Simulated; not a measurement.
A (001) slab of YGa2 (P6/mmm (No. 191)), 6 planes, outer planes Y (top) and Ga (bottom), with 9 atoms (Y3Ga6) in a surface cell of A = 15.402 Å², as cut from the bulk:

```yaml
crystal:
  lattice:
    - [4.21715, 0.00000, 0.00000]
    - [-2.10858, 3.65216, 0.00000]
    - [0.00000, 0.00000, 25.29033]
  atoms:
    - { symbol: Ga, position: [0.33333, 0.66667, 0.29656] }
    - { symbol: Ga, position: [0.66667, 0.33333, 0.29656] }
    - { symbol: Y, position: [0.00000, 0.00000, 0.37793] }
    - { symbol: Ga, position: [0.33333, 0.66667, 0.45931] }
    - { symbol: Ga, position: [0.66667, 0.33333, 0.45931] }
    - { symbol: Y, position: [0.00000, 0.00000, 0.54069] }
    - { symbol: Ga, position: [0.33333, 0.66667, 0.62207] }
    - { symbol: Ga, position: [0.66667, 0.33333, 0.62207] }
    - { symbol: Y, position: [0.00000, 0.00000, 0.70344] }
```

Theory: DFT PBE, scalar-relativistic, plane waves, PAW. Plane waves to 420 eV, a k mesh through Γ of 9×9×1 on the computed 9-atom cell and Gaussian smearing (0.10 eV); no spin polarisation. A dipole correction removes the field between periodic images along c.

Against the same 9 atoms in the bulk, the slab as cut lies 2.933 eV higher and the relaxed slab 2.702 eV higher.

Problem. Work out the surface energy before and after relaxation.

Solution. The slab has two faces, so γ = (E_slab − N·E_bulk)/(2A), the mean of both. As cut: 2.933/(2 × 15.402) = 0.0952 eV/Å², and 1 eV/Å² = 16.02 J/m², so γ = 1.53 J/m². Relaxed: 2.702/(2 × 15.402) = 0.0877 eV/Å² = 1.41 J/m². Relaxation recovers 8 % of the cost of cutting.

Problem. What is the ideal work of this cut, per area?

Solution. Griffith's ideal work is 2γ: 3.05 J/m² if the new faces stay rigid, 2.81 J/m² if they relax. One thickness was run, 6 planes, so γ can still shift with it.

Wall-clock times, where recorded: PBE single point (2 runs, 3 to 9 atoms), 3.2 to 21 s each; PBE cell relaxation (3 atoms), 25 s; PBE relaxation (9 atoms), 1.8 min. They ran on one thread of Intel Xeon Platinum 8488C (Sapphire Rapids). Launch command: `dft run input.yaml --threads 1 --pin off --max-ram 2560MiB --backend cpu --events-out ev --progress --plain --runs-dir out`. Each time covers all that its run computed. The hosts were shared, so the times are rough. The program was a development build.
